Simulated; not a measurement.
Input of a run:

The input input.yaml:

```yaml
crystal:
  lattice:
    - [0.0, 2.927, 2.927]
    - [2.927, 0.0, 2.927]
    - [2.927, 2.927, 0.0]
  atoms:
    - { symbol: La, position: [0.0, 0.0, 0.0] }
    - { symbol: S, position: [0.5, 0.5, 0.5] }
hamiltonian:
  xc: lda
  pseudopotentials: { kind: paw_fr }
magnetization:
  noncollinear: true
  spin_orbit: true
kpoints:
  mp_grid: { grid: [6, 6, 6] }
  band_path:
    path:
      - [[0.0, 0.0, 0.0], [0.5, 0.0, 0.5], [0.5, 0.25, 0.75], [0.375, 0.375, 0.75], [0.0, 0.0, 0.0], [0.5, 0.5, 0.5], [0.625, 0.25, 0.625], [0.5, 0.25, 0.75], [0.5, 0.5, 0.5], [0.375, 0.375, 0.75]]
      - [[0.625, 0.25, 0.625], [0.5, 0.0, 0.5]]
    npoints: 14
scf:
  occupations: { method: fermi_dirac, width: 0.05 }
  n_extra_bands: 6
output:
  forces: true
  stress: true
  eigenvalues: true
  fatbands: false
  write_density: true
  write_potential: true
  elf: true
  volumetric_format: npy
```

Potentials or basis: built-in PAW.

Run with:

```sh
$ dft run input.yaml --threads 2 --pin off --max-ram 5632MiB --backend cpu --events-out ev --progress --plain --runs-dir out
```

(1) Predict the band gap on the k mesh.

(2) Estimate the pressure.

Results:

(1) none (metal or under the smearing width).

(2) -3.9 GPa.

Caveat: the PAW data sets come from PBE, with cores solved anew for the run's functional, which leaves a small shift of forces and pressure.

Timing: the LDA band structure with spin-orbit coupling behind this (2 atoms in its input) took 13 s on 2 threads of Arm Neoverse V1, with a peak memory of 0.48 GiB. The host was shared, so the time is rough. The program was a development build.
